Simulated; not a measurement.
The system is GaCo.

```
Ga Co
1.0
     2.87800    0.00000    0.00000
     0.00000    2.87800    0.00000
     0.00000    0.00000    2.87800
Ga Co
1 1
Cartesian
  1.4390 1.4390 1.4390
  0.0000 0.0000 0.0000
```

Base run:

| Item | Value |
| --- | --- |
| Program | unnamed code |
| Functional | PBE |
| Potentials or basis | built-in PAW |
| Cutoff | 420 eV (not typed: the program's choice for these potentials) |
| k mesh | 8 × 8 × 8 |
| Occupations | fermi-dirac, width 0.05 eV |
| Spin | collinear spin, ferromagnetic start |
| Starting moments | [0.0, 2.0] μB |
| Fixed moment | 2 μB |

Its results: pressure 17.1 GPa; site moments Ga +0.08; Co +1.78 μB.

After a change of settings the same cell gave: pressure 36.8 GPa; site moments Ga +0.26; Co +2.38 μB. Which change was it?
A. fixed moment from 2 μB to 4 μB; moments at the start from [0.0, 2.0] to [0.0, 4.0]
B. fixed moment from 2 μB to 3 μB; moments at the start from [0.0, 2.0] to [0.0, 3.0]
C. fixed moment from 2 μB to 1 μB; moments at the start from [0.0, 2.0] to [0.0, 1.0]
D. fixed moment from 2 μB to 2.5 μB; moments at the start from [0.0, 2.0] to [0.0, 2.5]

B.

Caveats: the total moment is fixed, so each spin has its own Fermi level; the thresholds are loose for stress; the pressure on the cell as given is tens of GPa (some runs).

Time and hardware: 7 timed runs behind this (PBE single point; inputs of 2 atoms) took 1.9 to 2.6 s of wall time each (median 2.1 s), on 2 threads of AMD EPYC 7R43 (Zen 3). Launch command: `dft run input.yaml --threads 2 --pin off --max-ram 5632MiB --backend cpu --events-out ev --progress --plain --runs-dir out`. The hosts were shared with other jobs. The program was a development build.
